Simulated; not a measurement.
ZrCl: frozen-core PAW against all-electron methods

```
CELL_PARAMETERS angstrom
1.71066 0.98765 8.91619
-1.71066 0.98765 8.91619
0.00000 -1.97530 8.91619
ATOMIC_POSITIONS crystal
Zr 0.12760 0.12760 0.12760
Zr 0.87240 0.87240 0.87240
Cl 0.37080 0.37080 0.37080
Cl 0.62920 0.62920 0.62920
```

Atoms are numbered in the order listed.

The cell comes from COD entry 1530903, which wasn't checked; take it as a given geometry. The listed cell was then made from it by scaling, straining or moving an atom.

Levels of theory: DFT, LDA, PAW with the program's default frozen-core files, scalar-relativistic; DFT, LDA, all-electron LAPW, scalar-relativistic.

For PAW: a Γ-centred 9×9×9 k mesh, Fermi–Dirac smearing of 0.02 eV, cutoff 420 eV, no spin polarisation; the PAW files were made with PBE, and the program remakes their frozen cores for this functional. LAPW targets a basis error of 0.5 meV/atom. The runs share mesh, smearing and spin set-up. Plane-wave (PAW) pressures include the program's estimate of the Pulay term.

Stress and pressure are positive in compression.

The change that made this cell: volume scaled by 1.01.

PAW results:

| quantity | PAW |
| --- | --- |
| pressure (GPa) | -6.30 |
| stress xx (GPa) | -3.73 |
| stress zz (GPa) | -11.42 |
| force on Zr1, z (eV/Å) | -5.053 |
| force on Cl3, z (eV/Å) | 3.897 |

Task: What does full-potential LAPW give for the same quantities?

Result: 
| quantity | LAPW |
| --- | --- |
| pressure (GPa) | -6.28 |
| stress xx (GPa) | -3.72 |
| stress zz (GPa) | -11.41 |
| force on Zr1, z (eV/Å) | -5.054 |
| force on Cl3, z (eV/Å) | 3.898 |

Cost: of two timed runs behind this (inputs of 4 atoms), the shorter took 3.4 s of wall time and the longer 30 s, on one thread of AMD EPYC 9R45 (Zen 5). Launch command: `dft run input.yaml --threads 1 --pin off --max-ram 4096MiB --backend cpu --events-out ev --progress --plain --runs-dir out`. The hosts were shared with other jobs. The program was a development build.
